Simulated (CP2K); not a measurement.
**CdTe under changes of volume**

One of the cells (35.334 Å³/atom); the others are scaled copies at fixed shape and fractional positions:

```
CELL_PARAMETERS angstrom
4.63327 0.00000 0.00000
-2.31663 4.01253 0.00000
0.00000 0.00000 7.60243
ATOMIC_POSITIONS crystal
Te 0.66667 0.33333 0.87464
Te 0.33333 0.66667 0.37464
Cd 0.66667 0.33333 0.50036
Cd 0.33333 0.66667 0.00036
```

Measurements of this composition are mostly on another form, of space group No. 216.

```yaml
Program: CP2K 2026.2
Functional: PBE
Potentials_or_basis: POTENTIAL_UZH Te GTH-PBE-q6, Cd GTH-PBE-q12; TZVP-MOLOPT-PBE-GTH basis
Density_cutoff: 6123 eV
k_mesh: 7 × 7 × 4
Occupations: fermi-dirac, width 0.05 eV
Spin: no spin polarisation
```

```tsv
volume (Å³/atom)	energy over the lowest point (meV/atom)	pressure (GPa)	gap on the mesh (eV)	largest force (eV/Å)
33.214	?	?	?	?
33.921	25.71	3.3	0.83	0.008
34.628	13.50	2.3	0.76	0.005
35.334	5.42	1.4	0.70	0.001
36.041	1.06	0.6	0.64	0.002
36.748	0.00	-0.1	0.58	0.005
37.454	1.90	-0.7	0.52	0.007
```

Task: What does the run at 33.214 Å³/atom give?

Result: Energy over the lowest point 42.58 meV/atom; pressure 4.4 GPa; gap on the mesh 0.89 eV; largest force 0.012 eV/Å.

Worked out: A Birch-Murnaghan fit of order 3 (a polynomial in V^(-2/3)) to the other rows has its minimum at 36.63 Å³/atom with B0 = V·E''(V) = 35 GPa and B' = 4.8 at fixed shape and positions, which overstates the stiffness. It gives 42.57 meV/atom at 33.214 Å³/atom, against the run's 42.58, and -dE/dV = 4.4 GPa, against 4.4. A straight line through the other rows of the gap, of slope -3.1 eV per unit of ln V (its deformation potential), extrapolates to 0.89 eV, against the run's 0.89.

Energies are extrapolated to zero smearing.

Caveats: with these potentials and basis sets, volumes of gold and of layered tellurides can stand 1.5 % and more from those of plane-wave programs; spin-orbit coupling is left out, which moves the levels of the heavy elements; the basis of atomic orbitals isn't converged, which shifts pressures, moduli and gaps.

Cost: 7 timed runs behind this (PBE single point; inputs of 4 atoms) needed 24 to 32 s of wall time each (median 27 s), on one thread of Arm Neoverse V1. Launch command: `OMP_NUM_THREADS=1 cp2k.psmp -i cdte_eos.inp -o cdte_eos.out`. The hosts were shared with other jobs, which can slow a run.
